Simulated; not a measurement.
# MnPt3 (Pm-3m) at 2 levels of theory

One geometry, relaxed with PBE; plane waves with PAW potentials, scalar-relativistic. Collinear spin, ending at 4.2 μB a primitive cell. Gaps are the least over mesh and band path; pressure is positive in compression.

```
Mn Pt
1.0
     3.92658    0.00000    0.00000
     0.00000    3.92658    0.00000
     0.00000    0.00000    3.92658
Mn Pt
1 3
Direct
  0.00000 0.00000 0.00000
  0.00000 0.50000 0.50000
  0.50000 0.00000 0.50000
  0.50000 0.50000 0.00000
```

```
level  cutoff (eV)    k mesh  gap (eV)  pressure (GPa)  largest moment (μB)
  PBE          420  12×12×12         0             0.0                 3.79
```

Problem. What comes out on the same cell with PBEsol?

Solution.
```tsv
level	cutoff (eV)	k mesh	gap (eV)	pressure (GPa)	largest moment (μB)
PBEsol	420	12×12×12	0	-9.3	3.77
```

Spin-orbit coupling matters for the bands of heavy elements and is left out.

It was relaxed from a cell as deposited in COD.

Run times: 3 of the runs behind this (inputs of 4 atoms) took 1.8 to 2.5 min of wall time each, on one thread of AMD EPYC 7R43 (Zen 3). Among them: PBEsol single point, 1.8 min; PBE cell relaxation, 2.5 min. Each time covers all that its run computed. The hosts were shared, and the program was a development build.
